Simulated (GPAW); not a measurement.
The system is HgTe (Coloradoite).

```
CELL_PARAMETERS angstrom
0.00000 3.21450 3.21450
3.21450 0.00000 3.21450
3.21450 3.21450 0.00000
ATOMIC_POSITIONS crystal
Hg 0.00000 0.00000 0.00000
Te 0.75000 0.75000 0.75000
```

* Program: GPAW 26.7.0
* Task: relaxation of cell and atoms
* Functional: PBE
* Dispersion: D3(BJ)
* Potentials or basis: GPAW PAW data sets (gpaw-data 1.2.1)
* Cutoff: 600 eV
* Basis: pw
* k mesh: 7 × 7 × 7
* Occupations: fermi-dirac, width 0.05 eV
* Spin: no spin polarisation

At the start: pressure 2.5 GPa; volume 33.22 Å³/atom.

How do energy, volume and symmetry change on relaxing?

Over 4 steps the energy falls by 13.5 meV/atom and the volume is 35.04 Å³/atom (+5.5 %); space group F-43m (No. 216, to 0.05 Å).

Step by step:
```csv
step,energy change (eV),largest force (eV/Å),pressure (GPa),volume (Å³)
1,0.0000,0.0000,2.46,66.43
2,-0.0100,0.0000,1.91,67.16
3,-0.0268,0.0000,0.14,69.85
4,-0.0269,0.0000,0.01,70.07
```

Final structure:
```
Hg Te
1.0
     0.00000    3.27217    3.27217
     3.27217    0.00000    3.27217
     3.27217    3.27217    0.00000
Hg Te
1 1
Direct
  0.00000 0.00000 0.00000
  0.75000 0.75000 0.75000
```

Caveat: the real-space grid changes only in steps as the cell moves; pairwise dispersion overbinds metals, which lowers pressure and volume.

The PBE+D3(BJ) cell relaxation behind this (2 atoms in its input) needed 56 s of wall time on one thread of Arm Neoverse V2. The host was shared with other jobs, which can slow a run.
